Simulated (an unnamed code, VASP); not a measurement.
# CdH2O2: VASP beside the unnamed code

INCAR

```
PREC = Accurate ; ENCUT = 520
EDIFF = 1E-7 ; ISMEAR = 0
SIGMA = 0.05 ; LREAL = F
LASPH = T ; NELM = 100
ALGO = Fast ; ISIF = 2
LWAVE = F ; LCHARG = F
GGA = PE ; IVDW = 12
NBANDS = 21
```

Contents of KPOINTS:

```
Automatic mesh
0
Gamma
  9 9 6
```

The input POSCAR:

```
CdH2O2
1.0
    3.1200292937      0.0000000000      0.0000000000
   -1.5600146469      3.3870449574      0.0000000000
    0.0000000000      0.0000000000      4.6429792900
Cd H O
1 2 2
Direct
    0.0000000000      0.0000000000      0.0000000000
    0.6666666667      0.3333333333      0.5509607200
    0.3333333333      0.6666666667      0.4490392800
    0.6666666667      0.3333333333      0.7593720000
    0.3333333333      0.6666666667      0.2406280000
```

Input for the unnamed code:

```yaml
crystal:
  lattice:
    - [3.1200292937, 0.0, 0.0]
    - [-1.5600146469, 3.3870449574, 0.0]
    - [0.0, 0.0, 4.64297929]
  atoms:
    - { symbol: Cd, position: [0.0, 0.0, 0.0] }
    - { symbol: H, position: [0.6666666667, 0.3333333333, 0.55096072] }
    - { symbol: H, position: [0.3333333333, 0.6666666667, 0.44903928] }
    - { symbol: O, position: [0.6666666667, 0.3333333333, 0.759372] }
    - { symbol: O, position: [0.3333333333, 0.6666666667, 0.240628] }
basis:
  ecutwfc: 420
kpoints:
  mp_grid: { grid: [9, 9, 6] }
hamiltonian:
  xc: pbe
  dispersion: d3bj
scf:
  occupations: { method: gaussian, width: 0.05 }
output:
  forces: true
  stress: true
  eigenvalues: true
```

Change from the starting cell: strain -0.1125 x Voigt [1, -1, 0, 0, 0, 0], atoms carried along.

Alike in both runs: task single point; functional PBE; dispersion D3(BJ); k mesh 9 × 9 × 6; occupations gaussian, width 0.05 eV; no spin polarisation.

```csv
,VASP,unnamed code
version,VASP 6.6.1,unnamed code
potentials or method,"VASP PAW PBE potentials, release 64 (Cd, H, O)","scalar-relativistic, plane waves, PAW"
plane-wave cutoff (eV),520,420
valence electrons in the cell,26,34
```

The unnamed code gave:

| Property | Result |
| --- | --- |
| gap on the k mesh at the Fermi level (eV) | 1.40 |
| least direct gap on the mesh (eV) | 1.76 |
| pressure (GPa) | 4.2 |
| largest component of the traceless stress (GPa) | 9.05 |
| rms of the force components (eV/Å) | 0.202 |

Question: What did VASP give for the same quantities?

Answer: gap on the k mesh at the Fermi level (eV): 1.39; least direct gap on the mesh (eV): 1.74; pressure (GPa): 5.1; largest component of the traceless stress (GPa): 9.14; rms of the force components (eV/Å): 0.241.

Atom by atom the forces differ by 0.050 eV/Å (rms over components). The functional is the same, so the differences come from potentials, cutoffs and numerics. The two sets of potentials don't hold the same shells in valence.

Caveats: an odd mesh through Γ misses points on the zone boundary, where band edges often lie.
